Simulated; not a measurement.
# AlP: a jump into a vacancy on the Al sites, part 2 of 4

This session takes AlP and sets out to estimate the barrier for vacancy migration on the Al sites.

DFT PBEsol, scalar-relativistic, plane waves, PAW. The steps go on from the part before.

## (4) The atom set half-way, relaxed in that symmetry

input.yaml: that of step 3 with these lines changed.

```diff
@@ -8,3 +8,3 @@
     - { symbol: Al, position: [0.6666232263, 0.6667101071, 0.8333333333] }
-    - { symbol: Al, position: [0.1666232263, 0.1667101071, 0.8333333333] }
+    - { symbol: Al, position: [-0.0833767737, -0.0832898929, 0.5833333333] }
     - { symbol: Al, position: [0.0832898929, 0.5833767737, 0.1666666667] }
@@ -41,2 +41,3 @@
   f_tol: 0.02
-  max_steps: 50
+  max_steps: 60
+  escape_saddle: false
```

The run is started by

```sh
$ dft run input.yaml --threads 4 --pin off --max-ram 9216MiB --backend cpu --events-out ev --progress --plain --runs-dir out
```

Output:

```text
Warning: output.stress: scf.convergence.dr2_threshold = 1e-7 eV (the SCF's general default) is looser than the 1.5e-9 eV advised for a printed stress (1e-10 eV for each atom of the cell: 15). What an SCF threshold leaves in a stress goes as its square root, and in the free energy as the threshold itself, and one threshold admits the most on a small cell: of the crystals measured, under no hybrid functional and no lock of the moments, on runs that ended without the residual-converged pass, on stresses that held no estimate of that error, the worst erred by over 100 MPa in a component at 1e-7 eV an atom and by under 5 at 1e-10. Every solve of this run answers to scf.convergence.dr2_threshold, and the tensor of one is reported: a single SCF on the reported geometry and on this run's grids (its basis.xc_grid and basis.ecutrho_ratio typed), with scf.convergence.dr2_threshold at 1.5e-9 eV or tighter, prints it and tightens no other solve. Else set scf.convergence.dr2_threshold to 1.5e-9 eV or tighter. The threshold is an SCF's pass mark: one that does not reach it within its budget of iterations ends unconverged, or closes short of it on a stop that the run arms, and scf.convergence.dr2_threshold's page says what that costs each kind of run
Warning: RAYON_NUM_THREADS=4 ignored (pool sized by the plan → 4); use --threads N
Engine: dft, x86_64-unknown-linux-gnu
Pseudopotentials: kind: paw
Pseudopotential: Al, paw, valence charge 3, recommended cutoff 420 eV (normal), Al.paw
Pseudopotential: P, paw, valence charge 5, recommended cutoff 420 eV (normal), P.paw
Functional definition: PBEsol
  exchange = pbesol_x
  correlation = pbesol_c
Crystal: 15 atoms, lattice volume = 327.498 Å³
Basis set: ecut = 420 eV, 6411 PW (Γ), exchange–correlation on 100×100×108 points (8 copies of the dense FFT grid, shifted against one another)
Bands: 47, of which v1, the nominal top of the filled ones, is band 32 counted from 1 (31 counted from 0)
Symmetry: 1 space group operations
Space group: P1 (ITA 1), of the structure as read, at distance tolerance 6.9e-5 Å
k-points: 36 of 64 (time reversal used)
Non-local potential: Al, projectors of the file, l = 0: 2, l = 1: 2, l = 2: 1
Non-local potential: P, projectors of the file, l = 0: 2, l = 1: 2, l = 2: 2
PAW form: soft (Blöchl's): semilocal exchange-correlation on the pseudo side does not see the compensation charge
PAW frozen core: Al, regenerated for the run's functional, and the local potential with it (the file was generated under x = pbe(κ = 0.804, μ = 0.2195149727645171), c = pbe(β = 0.06672455060314922))
PAW frozen core: P, regenerated for the run's functional, and the local potential with it (the file was generated under x = pbe(κ = 0.804, μ = 0.2195149727645171), c = pbe(β = 0.06672455060314922))
PAW one-centre angular grid: Al, 110 points (default); XC on 64 Gauss nodes
PAW one-centre angular grid: P, 110 points (default); XC on 64 Gauss nodes
Initial density: superposition of atomic densities (neutral atoms scaled as one to the charged cell's electrons: chi_scale 0, normalization atom), corrected by the library's trained network
Initial wavefunctions: pseudopotential atomic-orbital guess
Functional: x = pbesol(κ = 0.804, μ = 0.12345679012345678), c = pbesol(β = 0.046)
SCF iter   1: F=—  HF=-9564.189307 eV  |F-HF|=—  |Δ(HF+E_count)|=         —  Δρ=2.25e-2  dr2=5.53e0  ethr=1.77e-3  ⟨swp⟩=12.6  Hψ=13174  notcnv=0  defer=96
preconditioner: auto → Resta (q_TF=auto, 2.078 Å⁻¹)  ε∞=5.2  [insulator: Δε(μ)=0.390 eV  Ē_g=7.999 eV  σ=0.050 eV  W_gap=1.00  n_scr=46 (ndim 8)  ℏωp=16.4 eV  f_vac=0.000  D(μ)=0.00/eV (n_scr^D=0)  ε∞_Penn≈5.2]
SCF iter   2: F=—  HF=-9562.806549 eV  |F-HF|=—  |Δ(HF+E_count)|=    1.38e0  Δρ=8.66e-3  dr2=7.70e-1  ethr=1.77e-3  ⟨swp⟩=3.7  Hψ=3652  notcnv=0  defer=306
SCF iter   3: F=—  HF=-9562.563995 eV  |F-HF|=—  |Δ(HF+E_count)|=   2.43e-1  Δρ=3.15e-3  dr2=8.37e-2  ethr=1.20e-3  ⟨swp⟩=3.6  Hψ=3227  notcnv=0  defer=298
SCF iter   4: F=—  HF=-9562.541695 eV  |F-HF|=—  |Δ(HF+E_count)|=   2.23e-2  Δρ=9.67e-4  dr2=4.79e-3  ethr=1.31e-4  ⟨swp⟩=3.2  Hψ=3275  notcnv=0  defer=298
SCF iter   5: F=—  HF=-9562.541488 eV  |F-HF|=—  |Δ(HF+E_count)|=   2.07e-4  Δρ=2.75e-4  dr2=6.11e-4  ethr=7.48e-6  ⟨swp⟩=3.0  Hψ=3154  notcnv=0  defer=298
SCF iter   6: F=—  HF=-9562.541623 eV  |F-HF|=—  |Δ(HF+E_count)|=   1.34e-4  Δρ=1.10e-4  dr2=1.29e-4  ethr=9.54e-7  ⟨swp⟩=3.0  Hψ=2656  notcnv=0  defer=298
SCF iter   7: F=-9562.541613 eV  HF=-9562.541613 eV  |F-HF|=3.42e-7  |Δ(HF+E_count)|=   9.49e-6  Δρ=2.81e-5  dr2=4.49e-6  ethr=1.56e-8  ⟨swp⟩=28.6  Hψ=22838  notcnv=0
SCF 1 converged in 7 iterations: F = -9562.541613 eV  dr2 = 4.49e-6
relax step   1: F+E_penalty+E_count = -9562.54161338 eV  Δ(F+E_penalty+E_count) = +0.000e0 eV  max|allowed force component| = 4.459e1 eV/Å  Δτ_max = 0.0000 Å  (7 SCF iters, dr2 threshold 1.00e-5 eV, accepted)
Initial density: handed on by an earlier stage of this run
Initial wavefunctions: those handed on with the density
iter 1 solved again at ethr=8.14e-4 eV; its pass at ethr=3.10e-3 eV (dr2=5.21e-1 eV) is discarded
SCF iter   1: F=—  HF=-9575.661801 eV  |F-HF|=—  |Δ(HF+E_count)|=         —  Δρ=1.29e-2  dr2=5.20e-1  ethr=8.14e-4  ⟨swp⟩=1.0  Hψ=8978  notcnv=0  defer=263
preconditioner: auto → Kerker (q_TF=auto, 2.078 Å⁻¹)  [metal: Δε(μ)=0.016 eV  Ē_g=7.985 eV  σ=0.050 eV  W_gap=0.18  n_scr=46 (ndim 8)  ℏωp=16.4 eV  f_vac=0.000  D(μ)=4.43/eV (n_scr^D=16)]
SCF iter   2: F=—  HF=-9575.508767 eV  |F-HF|=—  |Δ(HF+E_count)|=   1.53e-1  Δρ=6.87e-3  dr2=1.34e-1  ethr=8.13e-4  ⟨swp⟩=2.2  Hψ=2132  notcnv=0  defer=263
SCF iter   3: F=—  HF=-9575.470216 eV  |F-HF|=—  |Δ(HF+E_count)|=   3.86e-2  Δρ=1.06e-3  dr2=7.30e-3  ethr=2.10e-4  ⟨swp⟩=2.8  Hψ=2845  notcnv=0  defer=280
SCF iter   4: F=—  HF=-9575.468676 eV  |F-HF|=—  |Δ(HF+E_count)|=   1.54e-3  Δρ=4.75e-4  dr2=1.97e-3  ethr=1.14e-5  ⟨swp⟩=2.3  Hψ=2874  notcnv=0  defer=281
SCF iter   5: F=—  HF=-9575.468316 eV  |F-HF|=—  |Δ(HF+E_count)|=   3.60e-4  Δρ=1.84e-4  dr2=3.68e-4  ethr=3.07e-6  ⟨swp⟩=2.1  Hψ=2280  notcnv=0  defer=281
SCF iter   6: F=-9575.468190 eV  HF=-9575.468250 eV  |F-HF|=5.99e-5  |Δ(HF+E_count)|=   6.57e-5  Δρ=8.91e-5  dr2=9.43e-5  ethr=1.56e-7  ⟨swp⟩=24.4  Hψ=21395  notcnv=0
SCF 2 converged in 6 iterations: F = -9575.468190 eV  dr2 = 9.43e-5
relax step   2: F+E_penalty+E_count = -9575.46819018 eV  Δ(F+E_penalty+E_count) = -1.293e1 eV  max|allowed force component| = 1.416e1 eV/Å  Δτ_max = 0.1947 Å  (6 SCF iters, dr2 threshold 1.00e-4 eV, accepted)
iter 1 solved again at ethr=6.38e-4 eV; its pass at ethr=3.10e-3 eV (dr2=4.08e-1 eV) is discarded
SCF iter   1: F=—  HF=-9579.362691 eV  |F-HF|=—  |Δ(HF+E_count)|=         —  Δρ=9.42e-3  dr2=4.11e-1  ethr=6.38e-4  ⟨swp⟩=1.1  Hψ=8524  notcnv=0  defer=270
preconditioner: auto → Kerker (q_TF=auto, 2.078 Å⁻¹)  [metal: Δε(μ)=0.007 eV  Ē_g=7.991 eV  σ=0.050 eV  W_gap=0.08  n_scr=46 (ndim 8)  ℏωp=16.4 eV  f_vac=0.000  D(μ)=4.12/eV (n_scr^D=16)]
SCF iter   2: F=—  HF=-9579.262951 eV  |F-HF|=—  |Δ(HF+E_count)|=   9.97e-2  Δρ=5.04e-3  dr2=1.23e-1  ethr=6.38e-4  ⟨swp⟩=2.3  Hψ=1941  notcnv=0  defer=270
SCF iter   3: F=—  HF=-9579.233924 eV  |F-HF|=—  |Δ(HF+E_count)|=   2.90e-2  Δρ=9.28e-4  dr2=8.05e-3  ethr=1.93e-4  ⟨swp⟩=2.5  Hψ=2908  notcnv=0  defer=277
SCF iter   4: F=—  HF=-9579.232245 eV  |F-HF|=—  |Δ(HF+E_count)|=   1.68e-3  Δρ=4.83e-4  dr2=2.56e-3  ethr=1.26e-5  ⟨swp⟩=2.3  Hψ=2802  notcnv=0  defer=279
SCF iter   5: F=—  HF=-9579.231626 eV  |F-HF|=—  |Δ(HF+E_count)|=   6.19e-4  Δρ=1.89e-4  dr2=3.87e-4  ethr=4.00e-6  ⟨swp⟩=2.3  Hψ=2194  notcnv=0  defer=279
SCF iter   6: F=—  HF=-9579.231556 eV  |F-HF|=—  |Δ(HF+E_count)|=   7.05e-5  Δρ=1.06e-4  dr2=1.22e-4  ethr=6.05e-7  ⟨swp⟩=2.0  Hψ=2338  notcnv=0  defer=279
SCF iter   7: F=-9579.231538 eV  HF=-9579.231539 eV  |F-HF|=5.78e-7  |Δ(HF+E_count)|=   1.67e-5  Δρ=2.10e-5  dr2=2.92e-6  ethr=1.56e-7  ⟨swp⟩=22.0  Hψ=18578  notcnv=0
SCF 3 converged in 7 iterations: F = -9579.231538 eV  dr2 = 2.92e-6
  Residual-converged pass: ⟨swp⟩=1.0  Hψ=1836  notcnv=0  max |occ|·‖R‖ = 7.0e-9 eV (tolerance 1.0e-8 eV)  dr2=2.92e-6  dr2_onsite=1.88e-8  max |Δocc| = 2.5e-10
relax step   3: F+E_penalty+E_count = -9579.23153830 eV  Δ(F+E_penalty+E_count) = -3.763e0 eV  max|allowed force component| = 4.227e0 eV/Å  Δτ_max = 0.1921 Å  (7 SCF iters, dr2 threshold 1.00e-4 eV, accepted)
[... from here on, the SCF cycles and remarks between the steps are left out ...]
relax step   4: F+E_penalty+E_count = -9580.29094674 eV  Δ(F+E_penalty+E_count) = -1.059e0 eV  max|allowed force component| = 9.560e-1 eV/Å  Δτ_max = 0.1968 Å  (6 SCF iters, dr2 threshold 1.00e-4 eV, accepted)
relax step   5: F+E_penalty+E_count = -9580.37826391 eV  Δ(F+E_penalty+E_count) = -8.732e-2 eV  max|allowed force component| = 2.606e-1 eV/Å  Δτ_max = 0.2000 Å  (6 SCF iters, dr2 threshold 5.71e-5 eV, accepted)
relax step   6: F+E_penalty+E_count = -9580.40852118 eV  Δ(F+E_penalty+E_count) = -3.026e-2 eV  max|allowed force component| = 6.094e-2 eV/Å  Δτ_max = 0.0710 Å  (6 SCF iters, dr2 threshold 4.24e-6 eV, accepted)
relax step   7: F+E_penalty+E_count = -9580.41709134 eV  Δ(F+E_penalty+E_count) = -8.570e-3 eV  max|allowed force component| = 1.059e-1 eV/Å  Δτ_max = 0.1843 Å  (7 SCF iters, accepted)
relax step   8: F+E_penalty+E_count = -9580.42834878 eV  Δ(F+E_penalty+E_count) = -1.126e-2 eV  max|allowed force component| = 1.696e-1 eV/Å  Δτ_max = 0.0641 Å  (7 SCF iters, dr2 threshold 7.01e-7 eV, accepted)
relax step   9: F+E_penalty+E_count = -9580.50985633 eV  Δ(F+E_penalty+E_count) = -8.151e-2 eV  max|allowed force component| = 6.312e-1 eV/Å  Δτ_max = 0.2000 Å  (5 SCF iters, dr2 threshold 2.88e-5 eV, accepted)
relax step  10: F+E_penalty+E_count = -9580.65785525 eV  Δ(F+E_penalty+E_count) = -1.480e-1 eV  max|allowed force component| = 1.051e0 eV/Å  Δτ_max = 0.2000 Å  (4 SCF iters, dr2 threshold 1.00e-4 eV, accepted)
relax step  11: F+E_penalty+E_count = -9580.94486433 eV  Δ(F+E_penalty+E_count) = -2.870e-1 eV  max|allowed force component| = 1.277e0 eV/Å  Δτ_max = 0.1949 Å  (4 SCF iters, dr2 threshold 1.00e-4 eV, accepted)
relax step  12: F+E_penalty+E_count = -9581.29613754 eV  Δ(F+E_penalty+E_count) = -3.513e-1 eV  max|allowed force component| = 1.212e0 eV/Å  Δτ_max = 0.1950 Å  (4 SCF iters, dr2 threshold 1.00e-4 eV, accepted)
relax step  13: F+E_penalty+E_count = -9581.63807954 eV  Δ(F+E_penalty+E_count) = -3.419e-1 eV  max|allowed force component| = 6.314e-1 eV/Å  Δτ_max = 0.1956 Å  (4 SCF iters, dr2 threshold 1.00e-4 eV, accepted)
relax step  14: F+E_penalty+E_count = -9581.98520582 eV  Δ(F+E_penalty+E_count) = -3.471e-1 eV  max|allowed force component| = 3.592e-1 eV/Å  Δτ_max = 0.2000 Å  (4 SCF iters, dr2 threshold 1.00e-4 eV, accepted)
relax step  15: F+E_penalty+E_count = -9582.18086412 eV  Δ(F+E_penalty+E_count) = -1.957e-1 eV  max|allowed force component| = 1.157e-1 eV/Å  Δτ_max = 0.2000 Å  (5 SCF iters, dr2 threshold 3.50e-5 eV, accepted)
relax step  16: F+E_penalty+E_count = -9582.20982555 eV  Δ(F+E_penalty+E_count) = -2.896e-2 eV  max|allowed force component| = 1.628e-2 eV/Å  Δτ_max = 0.1003 Å  (5 SCF iters, dr2 threshold 1.39e-6 eV, accepted)
iter 1 solved again at ethr=6.69e-10 eV; its pass at ethr=3.10e-3 eV (dr2=4.28e-7 eV) is discarded
SCF iter   1: F=—  HF=-9582.209846 eV  |F-HF|=—  |Δ(HF+E_count)|=         —  Δρ=1.02e-5  dr2=4.28e-7  ethr=6.69e-10  ⟨swp⟩=1.0  Hψ=4248  notcnv=0
preconditioner: auto → Resta (q_TF=auto, 2.078 Å⁻¹)  ε∞=5.1  [insulator: Δε(μ)=1.038 eV  Ē_g=8.128 eV  σ=0.050 eV  W_gap=1.00  n_scr=46 (ndim 8)  ℏωp=16.4 eV  f_vac=0.000  D(μ)=0.00/eV (n_scr^D=0)  ε∞_Penn≈5.1]
SCF iter   2: F=—  HF=-9582.209826 eV  |F-HF|=—  |Δ(HF+E_count)|=   2.01e-5  Δρ=6.22e-6  dr2=1.58e-7  ethr=6.69e-10  ⟨swp⟩=2.3  Hψ=2293  notcnv=0
SCF iter   3: F=-9582.209826 eV  HF=-9582.209826 eV  |F-HF|=1.53e-9  |Δ(HF+E_count)|=   7.96e-8  Δρ=1.14e-6  dr2=7.18e-9  ethr=1.56e-10  ⟨swp⟩=9.3  Hψ=10270  notcnv=0
SCF 17 converged in 3 iterations: F = -9582.209826 eV  dr2 = 7.18e-9
relax step  17: F+E_penalty+E_count = -9582.20982563 eV  Δ(F+E_penalty+E_count) = -8.088e-8 eV  max|allowed force component| = 1.619e-2 eV/Å  Δτ_max = 0.0000 Å  (3 SCF iters, accepted)
SCF converged after 3 iterations
Free energy (F): -9582.209826 eV
Harris-Foulkes:  -9582.209826 eV  (|F-HF|=1.53e-9)
Internal energy: -9582.209826 eV  (E = F + TS)
E sigma→0 (E₀):  -9582.209826 eV
Fermi energy:    5.707085 eV
--- Per-component energies (eV) ---
  E_band       = 12.128635
  E_kinetic    = 748.737567
  E_local      = -686.675429  (includes V_loc(G=0)·N_el)
  E_nonlocal   = 354.625519
  E_hartree    = 201.375679
  E_xc         = -786.152525
  E_vxc        = -718.354780  (∫ρ·V_xc dr)
  E_paw        = -7619.083437  (= ΣΔE_a)
  E_vpaw       = -88.955326  (= ΣTr[D̂ρ^β])
  E_aug_tail   = 0.000005  (compensation charges beyond the density's cutoff)
  E_ewald      = -1795.539945
  E_core_change = 0.502742  (= ΣΔE_core)
  E_smearing   = -0.000000  (= −TS)
  E_closure    = 0.000000  (closes the sum)
  E_deformation_potential = -33.829728  (in the stress; not in F)
  Σ components = -9582.209826   (vs F -9582.209826, Δ=0.00e0)
--- Forces (eV/Å), atoms counted from 1 ---
  atom   1  Al    -0.00271480    -0.00348818     0.00253389
  atom   2  Al    -0.00628786     0.00237428     0.01150085
  atom   3  Al     0.01555566    -0.01310633     0.00007414
  atom   4  Al     0.00176121     0.00758207     0.00446519
  atom   5  Al     0.00180863     0.00154266     0.00611675
  atom   6  Al    -0.00615767    -0.00231725     0.01009354
  atom   7  Al    -0.00109410    -0.00067506     0.00655779
  atom   8  P      0.00195635     0.00243180    -0.00150610
  atom   9  P     -0.00269623     0.00341500    -0.00108788
  atom  10  P     -0.00299431    -0.00202312    -0.00954954
  atom  11  P     -0.00322249     0.00524623    -0.00261156
  atom  12  P      0.00528362     0.00539624    -0.00193441
  atom  13  P      0.00953915    -0.00520199     0.00500268
  atom  14  P     -0.01536258    -0.00530112    -0.01345511
  atom  15  P      0.00461812     0.00410567    -0.01619248
  max |Σ_I F_I| component: 1.91e-5 eV/Å
--- Stress (GPa, compression-positive) ---
       -5.975458      -0.008401      -0.000736
       -0.008401      -5.837640      -0.095997
       -0.000736      -0.095997      -5.815319
  P = ⅓ Tr σ = -5.8761 GPa (-58.761 kbar)
--- Band table (eV; the first three rows and the last of 36) ---
  k-point 0: bands = ["-7.0260", "-5.4373", "-5.3491", "-5.3149", "-4.8720", "-4.7967", "-4.6663", "-4.4716", "-1.2127", "-1.1348", "-1.1023", "-0.9604", "-0.9276", "-0.2794", "0.8969", "1.4357", "2.3476", "2.4674", "2.7067", "2.7851", "2.7941", "2.9286", "2.9757", "3.2034", "3.3274", "3.6693", "3.6973", "4.0624", "4.0670", "4.8866", "5.1375", "5.1883", "6.2259", "6.3704", "6.5815", "6.7249", "7.0520", "7.0742", "7.3922", "7.5119", "7.8102", "7.8718", "7.8988", "8.1810", "8.7391", "8.9054", "9.0418"]
  k-point 1: bands = ["-6.8841", "-5.7831", "-5.3304", "-5.3003", "-4.9309", "-4.7510", "-4.6867", "-4.4772", "-1.0579", "-0.9682", "-0.8943", "-0.7504", "-0.7452", "0.2345", "0.7504", "1.5322", "1.9996", "2.0653", "2.2317", "2.4109", "2.5439", "2.9070", "3.0101", "3.0557", "3.1987", "3.2711", "3.5977", "3.7446", "4.0102", "4.3768", "4.8836", "5.1025", "6.4743", "6.8771", "7.1676", "7.3774", "7.5400", "7.5461", "8.0276", "8.0514", "8.1966", "8.3555", "8.4748", "8.5214", "8.8534", "9.0067", "9.3235"]
  k-point 2: bands = ["-6.6062", "-6.2319", "-5.3455", "-5.2155", "-4.9325", "-4.7310", "-4.7065", "-4.5884", "-0.8463", "-0.7294", "-0.6303", "-0.5281", "-0.5128", "0.8723", "1.1155", "1.2130", "1.4151", "1.4739", "1.8203", "1.8633", "2.4453", "2.6939", "2.7354", "2.9867", "3.1390", "3.3515", "3.4733", "3.6528", "3.9139", "4.0230", "4.7933", "5.0006", "6.8376", "7.2563", "7.3432", "7.5333", "7.9324", "7.9690", "8.2974", "8.6904", "8.9056", "9.0638", "9.1547", "9.2241", "9.4398", "9.4977", "9.6539"]
  k-point 35: bands = ["-6.1279", "-5.8975", "-5.8381", "-5.5599", "-5.4741", "-5.0147", "-4.4913", "-4.4503", "-0.5543", "-0.3680", "0.2767", "0.4657", "0.5241", "0.6007", "0.6731", "0.9489", "1.0157", "1.3159", "1.3995", "2.1936", "2.4712", "2.5065", "2.6371", "2.6656", "2.7820", "3.1316", "3.1671", "3.3710", "3.3889", "3.4550", "3.9448", "4.6817", "6.9233", "7.1013", "7.2065", "7.3449", "7.5440", "8.1802", "8.9576", "9.1781", "9.3234", "9.3522", "9.4692", "9.5819", "9.6189", "9.7876", "10.0532"]
--- Relaxed structure (17 steps of the walk, 17 accepted, 0 SCFs on fresh bases) ---
  F+E_penalty+E_count = -9582.20982563 eV   max|allowed force component| = 1.619e-2 eV/Å
  atoms:
    - { symbol: Al, position: [0.2102649736991834, 0.19279422570723276, 0.35907022696293744] }
    - { symbol: Al, position: [0.6815145427572946, 0.6642174702035435, 0.8307291852443612] }
    - { symbol: Al, position: [-0.31455626714080087, -0.3319422720776246, 0.36056713507185045] }
    - { symbol: Al, position: [0.09195070735103122, 0.5958022987727221, 0.17081279104133845] }
    - { symbol: Al, position: [0.5981817005295945, 0.10317677345601453, 0.18410218564300168] }
    - { symbol: Al, position: [0.08502479962987752, 0.6026159822361399, 0.6883229188315513] }
    - { symbol: Al, position: [0.6008325744738717, 0.1188863630525118, 0.6881445420228564] }
    - { symbol: P, position: [0.49622302978971644, 0.8665569620451216, 0.3517777287317463] }
    - { symbol: P, position: [1.0023323702604703, 0.3725316347129314, 0.35172403372939] }
    - { symbol: P, position: [0.4955619500623806, 0.8662312799906279, 0.8461953921331135] }
    - { symbol: P, position: [0.9981257618675952, 0.3645929627934042, 0.8474757521574693] }
    - { symbol: P, position: [0.9099386481584839, 0.791754537431973, 0.1840042399791068] }
    - { symbol: P, position: [0.4048333195372592, 0.2797538456769809, 0.1652347477545328] }
    - { symbol: P, position: [0.9308470318006978, 0.8171819240749152, 0.6950724855896803] }
    - { symbol: P, position: [0.3923016309233442, 0.2791359048235062, 0.6934333018070639] }
```

Wall time 4.8 min (4 threads of Intel Xeon Platinum 8259CL at 2.50GHz (Skylake/Cascade Lake), shared host); peak memory 1 GiB.

Step by step:

| step | E - E(step 1) (eV/cell) | largest force component (eV/Å) |
| --- | --- | --- |
| 1 | 0.0000 | 44.5909 |
| 2 | -12.9266 | 14.1629 |
| 3 | -16.6899 | 4.2272 |
| 4 | -17.7493 | 0.9560 |
| 5 | -17.8367 | 0.2606 |
| 6 | -17.8669 | 0.0609 |
| 7 | -17.8755 | 0.1059 |
| 8 | -17.8867 | 0.1696 |
| 9 | -17.9682 | 0.6312 |
| 10 | -18.1162 | 1.0508 |
| 11 | -18.4033 | 1.2774 |
| 12 | -18.7545 | 1.2124 |
| 13 | -19.0965 | 0.6314 |
| 14 | -19.4436 | 0.3592 |
| 15 | -19.6393 | 0.1157 |
| 16 | -19.6682 | 0.0163 |
| 17 | -19.6682 | 0.0162 |

Step 1 is the start.

Density in a lattice plane of the grid's cell (edges 7.42 and 7.42 Å, at 0.165 of the third edge), which holds Al and P.

Ten even steps from '0' (0.04 e/Å³) to '9' (0.73 e/Å³):
```
432100000012221100000134
852100000122221000012588
863100001222210000136877
963100112222100001368315
953211222221100002597249
642112222210000013698899
420012221100000013467765
200012110000000112223333
100011000000011111111111
111110000011221100000011
222100000134542100000012
221000002589863100000122
210000136877963100001222
100001368314963110112222
100002597238963211222221
000013698799752112222110
000113567776520012221100
000112233333200012110000
011111111111100011000000
221100000011111110000011
```
Columns run along the first of these edges and rows up along the second, over one cell in 24 and 20 even steps from the bottom left corner. Atoms in the plane (fractional): Al at (0.09, 0.60), Al at (0.60, 0.10), P at (0.91, 0.79), P at (0.40, 0.28).

ELF in the same plane.

Ten even steps from ' ' (0.01) to '@' (0.92):
```
%%%%**--..      ..::==****++==--..      --++##%%
%%%%##==..    ..::==**####++--..    ..==**%%%%%%
##%%##==::....--==**####**==::    ..==####**--==
##%%##++--::==++********++--..  ..==##%%++    ..
@@@@%%++--==**####****++==::....--##%%%%--  ..**
@@@@**::::++####**++++==--....::++%%@@%%++==%%@@
@@++      ==****++==--::......--**%%%%%%%%%%@@@@
==  ..    --==--::..........::--==****######%%%%
        ..::::..    ..::--==--::::------====++--
::::..::::..      ..==**####++--..........::----
##**==--..      ::**%%@@@@%%##==..      ..--++**
##++--..    ..--**%%@@@@@@%%##==::    ..::++**##
**==::..  ..==##%%**====######++::....--==**####
++--..  ..==##%%**    ..**%%##++--::--++********
==::....--##@@@@==    ++@@@@%%++--==**####****++
--::..::**%%@@@@**--##@@@@@@**::..++####****++==
......--**%%@@%%##%%@@@@@@++      ==****++==--::
....::--++**########%%%%==  ..    --==--::......
------::------====++++--        ..--::..    ..::
##**++--..........::----::....::::..      ..==**
```
Columns run along the first of these edges and rows up along the second, over one cell in 24 and 20 even steps from the bottom left corner. Atoms in the plane (fractional): Al at (0.09, 0.60), Al at (0.60, 0.10), P at (0.91, 0.79), P at (0.40, 0.28).

Both are smooth fields of the valence electrons: close to the nuclei they are not physical.

Outside the cores ELF peaks at 0.94 beside P, off the lines to its neighbours, 1.0 Å from P; 0.93 on the Al–P line, 1.2 Å from Al.

(Part 2 of 4 ends here.)
